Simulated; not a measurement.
TiTe2:

```
Te Ti
1.0
     3.77700    0.00000    0.00000
    -1.88850    3.27098    0.00000
     0.00000    0.00000    6.49800
Te Ti
2 1
Direct
  0.33333 0.66667 0.73720
  0.66667 0.33333 0.26280
  0.00000 0.00000 0.00000
```

```yaml
Program: an electronic-structure code
Task: relaxation of cell and atoms
Functional: RPBE
Dispersion: D3(BJ)
Potentials_or_basis: built-in PAW
Cutoff: "420 eV (not typed: the program's choice for these potentials)"
k_mesh: 8 × 8 × 4
Occupations: fermi-dirac, width 0.05 eV
Spin: no spin polarisation
```

At the start: volume 26.76 Å³/atom.

Q: How do energy, volume and symmetry change on relaxing?

A: It ends after 8 steps and the volume is 18.17 Å³/atom (-32.1 %); space group P-3m1 (No. 164, to 0.05 Å).

The path:
```
step  energy change (eV)  largest force (eV/Å)  volume (Å³)
   1              0.0000                0.5028        80.28
   2             -0.8831                0.9379        70.06
   3             -1.7107                0.7308        60.86
   4             -1.8870                1.3607        52.50
   5             -1.9924                0.1757        54.30
   6             -1.9995                0.0378        54.63
   7             -1.9997                0.0021        54.51
   8             -1.9948                0.0016        54.51
```

Final structure:
```
Te Ti
1.0
     3.23939    0.00000    0.00000
    -1.61970    2.80540    0.00000
     0.00000    0.00000    5.99854
Te Ti
2 1
Direct
  0.33333 0.66667 0.69913
  0.66667 0.33333 0.30087
  0.00000 0.00000 0.00000
```

Caveat: the volume moved by over 15 %; the plane-wave basis is chosen anew once the cell has moved, so the energies of steps on either side of that aren't comparable; the volume moved by -32 % from the deposited cell, more than functionals usually miss; the PAW data sets come from PBE, with cores solved anew for the run's functional, which leaves a small shift of forces and pressure.

Run time: the RPBE+D3(BJ) cell relaxation behind this (3 atoms in its input) took 5.1 s of wall time on 2 threads of AMD EPYC 9R45 (Zen 5), with a peak memory of 0.46 GiB. Launch command: `dft run input.yaml --threads 2 --pin off --max-ram 5632MiB --backend cpu --events-out ev --progress --plain --runs-dir out`. The host was shared, so the time is rough. The program was a development build.
